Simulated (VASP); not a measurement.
# SnS (Fm-3m) in VASP: further runs, part 2 of 3

VASP 6.6.1. The steps go on from the part before.

## 4. G0W0 quasiparticle levels, PBE

Contents of POSCAR:

```
SnS
1.0
    0.0000000000      2.9000000000      2.9000000000
    2.9000000000      0.0000000000      2.9000000000
    2.9000000000      2.9000000000      0.0000000000
Sn S
1 1
Direct
    0.5000000000      0.5000000000      0.5000000000
    0.0000000000      0.0000000000      0.0000000000
```

Contents of INCAR.step1:

```
SYSTEM = SnS
ALGO     = Normal         ! electronic algorithm
EDIFF    = 1E-8           ! SCF threshold, eV
ENCUT    = 450            ! plane-wave cutoff, eV
GGA      = PE             ! functional
ISMEAR   = 0              ! smearing method
LASPH    = .TRUE.         ! aspherical terms in the spheres
LCHARG   = .FALSE.        ! write CHGCAR
LREAL    = .FALSE.        ! projectors in reciprocal space
LWAVE    = .TRUE.         ! write WAVECAR
NELM     = 80             ! most SCF steps
PREC     = Accurate       ! precision mode
SIGMA    = 0.01           ! smearing width, eV
```

Contents of INCAR.step2:

```
SYSTEM = SnS
ALGO     = Exact          ! electronic algorithm
EDIFF    = 1E-8           ! SCF threshold, eV
ENCUT    = 450            ! plane-wave cutoff, eV
GGA      = PE             ! functional
ISMEAR   = 0              ! smearing method
ISTART   = 1            
LASPH    = .TRUE.         ! aspherical terms in the spheres
LCHARG   = .FALSE.        ! write CHGCAR
LOPTICS  = .TRUE.         ! frequency-dependent dielectric function
LREAL    = .FALSE.        ! projectors in reciprocal space
LWAVE    = .TRUE.         ! write WAVECAR
NBANDS   = 120            ! bands
NELM     = 1              ! most SCF steps
PREC     = Accurate       ! precision mode
SIGMA    = 0.01           ! smearing width, eV
```

Contents of INCAR.step3:

```
SYSTEM = SnS
ALGO     = EVGW0          ! electronic algorithm
EDIFF    = 1E-8           ! SCF threshold, eV
ENCUT    = 450            ! plane-wave cutoff, eV
ENCUTGW  = 100            ! cutoff of the response function
GGA      = PE             ! functional
ISMEAR   = 0              ! smearing method
ISTART   = 1            
LASPH    = .TRUE.         ! aspherical terms in the spheres
LCHARG   = .FALSE.        ! write CHGCAR
LREAL    = .FALSE.        ! projectors in reciprocal space
LWAVE    = .FALSE.        ! write WAVECAR
NBANDS   = 120            ! bands
NBANDSGW = 18           
NELMGW   = 1            
NOMEGA   = 50             ! frequency points
PREC     = Accurate       ! precision mode
PRECFOCK = Fast         
SIGMA    = 0.01           ! smearing width, eV
```

Contents of KPOINTS:

```
k-points
0
G
  6 6 6
  0 0 0
```

Potentials or basis: VASP PAW PBE potentials, release 64 (Sn_d_GW, S_GW).

Started as:

```console
> cat potpaw_PBE.64/Sn_d_GW/POTCAR potpaw_PBE.64/S_GW/POTCAR > POTCAR
> cp INCAR.step1 INCAR
> mpirun -np 1 vasp_std > vasp.out
> cp INCAR.step2 INCAR
> mpirun -np 1 vasp_std > vasp.out
> cp INCAR.step3 INCAR
> mpirun -np 1 vasp_std > vasp.out
```

OUTCAR:

```text
SYSTEM = SnS
   EDIFF = 1E-8
   ENCUT = 450
   ENCUTGW = 100
   GGA = PE
   ISMEAR = 0
   ISTART = 1
   LASPH = .TRUE.
   LREAL = .FALSE.
   NELMGW = 1
   PREC = Accurate
   PRECFOCK = Fast

 ion  position               nearest neighbor table
   1  0.500  0.500  0.500-
   2  0.000  0.000  0.000-

  LATTYP: Found a face centered cubic cell.
 ALAT       =     5.8000000000

  Lattice vectors:

 A1 = (   0.0000000000,   2.9000000000,   2.9000000000)
 A2 = (   2.9000000000,   0.0000000000,   2.9000000000)
 A3 = (   2.9000000000,   2.9000000000,   0.0000000000)

Analysis of symmetry for initial positions (statically):
=====================================================================
 Subroutine PRICEL returns:
 Original cell was already a primitive cell.

 Routine SETGRP: Setting up the symmetry group for a
 face centered cubic supercell.

 Subroutine GETGRP returns: Found 48 space group operations
 (whereof 48 operations were pure point group operations)
 out of a pool of 48 trial point group operations.

The static configuration has the point symmetry O_h .

Analysis of symmetry for dynamics (positions and initial velocities):
=====================================================================
 Subroutine PRICEL returns:
 Original cell was already a primitive cell.

 Routine SETGRP: Setting up the symmetry group for a
 face centered cubic supercell.

 Subroutine GETGRP returns: Found 48 space group operations
 (whereof 48 operations were pure point group operations)
 out of a pool of 48 trial point group operations.

The dynamic configuration has the point symmetry O_h .

 Subroutine INISYM returns: Found 48 space group operations
 (whereof 48 operations are pure point group operations),
 and found     1 'primitive' translations

----------------------------------------------------------------------------------------

                                     Primitive cell

  volume of cell :      48.7780

  direct lattice vectors                    reciprocal lattice vectors
     0.000000000  2.900000000  2.900000000    -0.172413793  0.172413793  0.172413793
     2.900000000  0.000000000  2.900000000     0.172413793 -0.172413793  0.172413793
     2.900000000  2.900000000  0.000000000     0.172413793  0.172413793 -0.172413793

  length of vectors
     4.101219331  4.101219331  4.101219331     0.298629450  0.298629450  0.298629450

  position of ions in fractional coordinates (direct lattice)
     0.500000000  0.500000000  0.500000000
     0.000000000  0.000000000  0.000000000

  ion indices of the primitive-cell ions
   primitive index   ion index
                 1           1
                 2           2

----------------------------------------------------------------------------------------

 KPOINTS: k-points

Automatic generation of k-mesh.
 Grid dimensions read from file:
 generate k-points for:    6    6    6

 Generating k-lattice:

  Cartesian coordinates                     Fractional coordinates (reciprocal lattice)
    -0.028735632  0.028735632  0.028735632     0.166666667  0.000000000  0.000000000
     0.028735632 -0.028735632  0.028735632     0.000000000  0.166666667  0.000000000
     0.028735632  0.028735632 -0.028735632     0.000000000  0.000000000  0.166666667

  Length of vectors
     0.049771575  0.049771575  0.049771575

  Shift w.r.t. Gamma in fractional coordinates (k-lattice)
     0.000000000  0.000000000  0.000000000

 Subroutine IBZKPT returns following result:
 ===========================================

 Found     16 irreducible k-points:

 Following reciprocal coordinates:
            Coordinates               Weight
  0.000000  0.000000  0.000000      1.000000
  0.166667  0.000000  0.000000      8.000000
  0.333333  0.000000  0.000000      8.000000
  0.500000  0.000000  0.000000      4.000000
  0.166667  0.166667  0.000000      6.000000
  0.333333  0.166667  0.000000     24.000000
[... 8 lines left out ...]
 -0.333333  0.333333  0.166667     24.000000
 -0.333333  0.500000  0.166667     12.000000
   k-points           NKPTS =     16   k-points in BZ     NKDIM =    216   number of bands    NBANDS=    120
   number of dos      NEDOS =    301   number of ions     NIONS =      2
   total plane-waves  NPLWV =  21952
   dimension x,y,z NGX =    28 NGY =   28 NGZ =   28
   dimension x,y,z NGXF=    56 NGYF=   56 NGZF=   56
   ions per type =               1   1
   NGX,Y,Z   is equivalent  to a cutoff of  11.35, 11.35, 11.35 a.u.
   NGXF,Y,Z  is equivalent  to a cutoff of  22.70, 22.70, 22.70 a.u.
 SYSTEM =  SnS
   PREC   = accura    normal or accurate (medium, high low for compatibility)
   ISTART =      1    job   : 0-new  1-cont  2-samecut
   ICHARG =      0    charge: 1-file 2-atom 10-const
   ISPIN  =      1    spin polarized calculation?
   LNONCOLLINEAR =      F non collinear calculations
   LSORBIT =      F    spin-orbit coupling
   LASPH  =      T    aspherical Exc in radial PAW
   ENCUT  =  450.0 eV  33.07 Ry    5.75 a.u.   7.09  7.09  7.09*2*pi/ulx,y,z
   NELM   =     60;   NELMIN=  2; NELMDL=  0     # of ELM steps
   EDIFF  = 0.1E-07   stopping-criterion for ELM
   LREAL  =      F    real-space projection
   EDIFFG = 0.1E-06   stopping-criterion for IOM
   NSW    =      0    number of steps for IOM
   IBRION =     -1    ionic relax: 0-MD 1-quasi-New 2-CG
   NFREE  =      0    steps in history (QN), initial steepest desc. (CG)
   ISIF   =      0    stress and relaxation
   ISYM   =      3    0-nonsym 1-usesym 2-fastsym
   POTIM  = 0.5000    time-step for ionic-motion
   TEBEG  =    0.0;   TEEND  =   0.0 temperature during run
   PSTRESS=    0.0 pullay stress
   NELECT =      20.0000    total number of electrons
   NUPDOWN=      -1.0000    fix difference up-down
   EMIN   =  10.00;   EMAX   =-10.00  energy-range for DOS
   EFERMI =   0.00;   METHOD = LEGACY
   ISMEAR =     0;   SIGMA  =   0.01  broadening in eV -4-tet -1-fermi 0-gaus
   EFERMI_NEDOS =   21; number of points for ismear=-14 and -15
   IALGO  =     38    algorithm
   IMIX   =      4    mixing-type and parameters
     AMIX     =   0.40;   BMIX     =  1.00
     AMIX_MAG =   1.60;   BMIX_MAG =  1.00
  volume/ion in A,a.u.               =      24.39       164.59
  Fermi-wavevector in a.u.,A,eV,Ry     =   1.216214  2.298312 20.125434  1.479178
  Thomas-Fermi vector in A             =   2.351576
   LORBIT       =      0    0 simple, 1 ext, 2 COOP (PROOUT), +10 PAW based schemes
   GGA     = PE    functional components
   LHFCALC =     T    Hartree Fock is set to
   PRECFOCK=fast      Normal, Fast or Accurate (Low or Medium for compatibility)
   ENCUT4O =  -1.0   cutoff for four orbital integrals eV
   NKREDX  =     1    reduce k-point grid by
   NKREDY  =     1    reduce k-point grid by
   NKREDZ  =     1    reduce k-point grid by
   AEXX    =    1.0000 exact exchange contribution
   HFSCREEN=    0.0000 screening length (either q_TF or 0.3 A-1)
   HFSCREENC=   0.0000 screening length for correlation (either q_TF or 0.3 A-1)
   ENCUTFOCK=  -1.0 apply spherical cutoff to Coloumb kernel
   IVDW    =     0    specifies the selected vdW correction
   LEPSILON=     F    determine dielectric tensor
   LRPA    =     F    only Hartree local field effects (RPA)
   LRPAFORCE           =     F    calculate RPA forces
   ENCUTGW             = 100.0    cutoff for response function in eV
   ENCUTGWSOFT         =  80.0    soft cutoff for Coulomb kernel in GW response function in eV
   ENCUTLF             =  -1.0    cutoff for local field effects
   NELMGW              =     1    number of iterations in solving QP/BSE equation
   NELMHF              =     1    number of iterations in the inner HF iteration
   NKREDLFX            =     1    NKREDLFY  =   1   NKREDLFZ  =   1
 non-spin polarized calculation
 Gauss-broadening in eV      SIGMA  =   0.01
  energy-cutoff  :      450.00
  volume of cell :       48.78
 maximum number of plane-waves:      1067
  NGX = 16; NGY = 16; NGZ = 16
   NGX = 15   NGY = 15   NGZ = 15
 maximum number of plane-waves:       116

 QP shifts <psi_nk| G(iteration)W_0 |psi_nk>: iteration 1
 for sc-GW calculations column KS-energies equals QP-energies in previous step
 and V_xc(KS)=  KS-energies - (<T + V_ion + V_H > + <T+V_H+V_ion>^1  + <V_x>^1)

 k-point   1 :       0.0000    0.0000    0.0000
  band No.  KS-energies  QP-energies   sigma(KS)   V_xc(KS)     V^pw_x(r,r')   Z            occupation Imag(sigma)

      1     -16.3608     -18.7636     -21.1202     -17.4982     -27.0155       0.6634       2.0000       0.4692
      2     -16.3608     -18.7636     -21.1202     -17.4982     -27.0155       0.6634       2.0000       0.4692
      3     -16.3608     -18.7636     -21.1202     -17.4982     -27.0155       0.6634       2.0000       0.4692
      4     -16.3519     -18.7880     -21.1612     -17.5185     -27.0924       0.6688       2.0000       0.4811
      5     -16.3519     -18.7880     -21.1612     -17.5185     -27.0924       0.6688       2.0000       0.4811
      6      -8.7377      -8.7850     -12.5505     -12.4730     -20.4263       0.6101       2.0000       1.3444
[... 10 lines left out ...]
     17      13.4159      13.6135     -10.4391     -10.7012      -5.2666       0.7541       0.0000      -0.3137
     18      13.4159      13.6135     -10.4391     -10.7012      -5.2666       0.7541       0.0000      -0.3137

 k-point   2 :       0.1667    0.0000    0.0000
  band No.  KS-energies  QP-energies   sigma(KS)   V_xc(KS)     V^pw_x(r,r')   Z            occupation Imag(sigma)

      1     -16.3593     -18.7697     -21.1263     -17.5011     -27.0264       0.6649       2.0000       0.4727
      2     -16.3593     -18.7697     -21.1263     -17.5011     -27.0264       0.6649       2.0000       0.4727
      3     -16.3593     -18.7697     -21.1263     -17.5011     -27.0264       0.6649       2.0000       0.4727
      4     -16.3515     -18.7872     -21.1580     -17.5169     -27.0813       0.6689       2.0000       0.4811
      5     -16.3515     -18.7872     -21.1580     -17.5169     -27.0813       0.6689       2.0000       0.4811
      6      -8.5186      -8.5657     -12.6750     -12.5977     -20.4821       0.6095       2.0000       1.2996
[... 299 lines left out ...]
 k-point  16 :      -0.3333    0.5000    0.1667
  band No.  KS-energies  QP-energies   sigma(KS)   V_xc(KS)     V^pw_x(r,r')   Z            occupation Imag(sigma)

      1     -16.3823     -18.7663     -21.0653     -17.4727     -27.0645       0.6636       2.0000       0.5189
      2     -16.3620     -18.7652     -21.1133     -17.4943     -27.0095       0.6641       2.0000       0.4727
      3     -16.3468     -18.7925     -21.1699     -17.5241     -27.1000       0.6708       2.0000       0.4910
      4     -16.3438     -18.7641     -21.1421     -17.5184     -27.0324       0.6679       2.0000       0.4705
      5     -16.3345     -18.7689     -21.1568     -17.5309     -27.0442       0.6714       2.0000       0.4691
      6      -7.2682      -7.3075     -13.7317     -13.6687     -21.1630       0.6244       2.0000       1.0542
[... 10 lines left out ...]
     17      17.3197      17.5743     -10.5624     -10.9141      -4.2652       0.7240       0.0000      -0.5940
     18      18.4475      18.9113     -11.3158     -11.9140      -4.9470       0.7754       0.0000      -0.8474
```

It took 14 min on 1 thread of Intel Xeon Platinum 8488C (Sapphire Rapids), shared host; peak memory 0.8 GiB.

Results:

- Band gap on the k mesh, mean-field level: 0.62 eV, direct
- Quasiparticle gap: 0.73 eV
- Least direct quasiparticle gap: 0.73 eV

Caveat: bands, screening cutoff and mesh are small and nothing is extrapolated, so the quasiparticle values aren't converged; spin-orbit coupling is left out, which moves the levels of the heavy elements. A k mesh can miss the band edges.

[end of part 2 of 3]
